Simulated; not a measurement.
## Levels of theory for ZnGaNO (Pmc2_1)

All numbers come from an electronic-structure code. Non-magnetic throughout; all numbers are computed.

The cell is ZnGaNO (Pmc2_1) from a database of computed structures; cell and atoms were relaxed with r2SCAN. The symmetry is Pmc2_1 (No. 26, orthorhombic); a = 3.227 Å, b = 5.541 Å, c = 5.230 Å in the conventional setting, 11.69 Å³ an atom. Zn is surrounded by 2 N at 1.96 Å and 2 O at 2.04–2.09 Å; Ga is surrounded by 2 N at 1.89 Å and 2 O at 1.96 Å; N is surrounded by 2 Ga at 1.89 Å and 2 Zn at 1.96 Å; O is surrounded by 2 Ga at 1.96 Å and 2 Zn at 2.04–2.09 Å.

```xyz
8
Lattice="3.2269 0.0000 0.0000 0.0000 5.5408 0.0000 0.0000 0.0000 5.2296" Properties=species:S:1:pos:R:3 pbc="T T T"
Zn    1.6135    0.9693    2.5653
Zn    1.6135    4.5714    5.1801
Ga    0.0000    1.9294    0.0352
Ga    0.0000    3.6114    2.6500
N     0.0000    1.8660    1.9204
N     0.0000    3.6748    4.5353
O     1.6135    0.9999    4.6518
O     1.6135    4.5408    2.0370
```

Relaxed lattice by functional, symmetry kept:
```csv
functional,k mesh,a (Å),b (Å),c (Å),volume (Å³/atom)
PBE,8×4×4,3.270,5.613,5.298,12.16
r2SCAN,8×4×4,3.227,5.541,5.230,11.69
```

Gaps on the r2SCAN cell, each the least over its mesh and the special points:
```csv
level,k mesh,gap (eV),kind,edges,least direct gap (eV)
PBE,8×6×6,0.45,indirect,Y–Γ (0.50) → Γ,0.48
PBE+SOC,8×6×6,0.44,indirect,Y–Γ (0.52) → Γ,0.48
r2SCAN,8×6×6,0.80,indirect,Y–Γ (0.52) → Γ,0.83
```
PBE, PBE+SOC: smearing of 0.02 eV; the others have fixed occupations.
Wave cutoffs: 420 eV, 500 eV (r2SCAN).
Points off the special ones are mesh points or PBE's searched band edges, reused at the other levels. Run but not listed, since they were read on a mesh alone, on too coarse a mesh, or into states of the vacuum: HSE06, PBE0.

r2SCAN gives an indirect gap of 0.80 eV, from Y–Γ (0.52 of the way from Y) to Γ; the least direct gap is 0.83 eV at Γ. Spin-orbit coupling changes the PBE gap by -0.002 eV, to 0.44 eV.

For gaps to 0.1 eV, spin-orbit coupling (up to 0.01 eV here) can be left out. Direct and least gap lie within 0.04 eV at some levels, so the kind of gap isn't settled.

Only the levels marked +SOC include spin-orbit coupling.

Time and hardware: 5 timed runs behind this (inputs of 8 atoms) needed 26 s to 2.2 min of wall time each (median 64 s), on 4 threads of Intel Xeon at 2.5 GHz (Skylake/Cascade Lake). For example: PBE band structure, 26 s; r2SCAN single point, 40 s; PBE relaxation, 64 s; r2SCAN relaxation, 1.7 min. Launch command: `dft run input.yaml --threads 4 --pin off --max-ram 5529MiB --backend cpu --events-out ev --progress --plain --runs-dir out`. Each time covers all that its run computed. The hosts were shared with other jobs. The program was a development build.
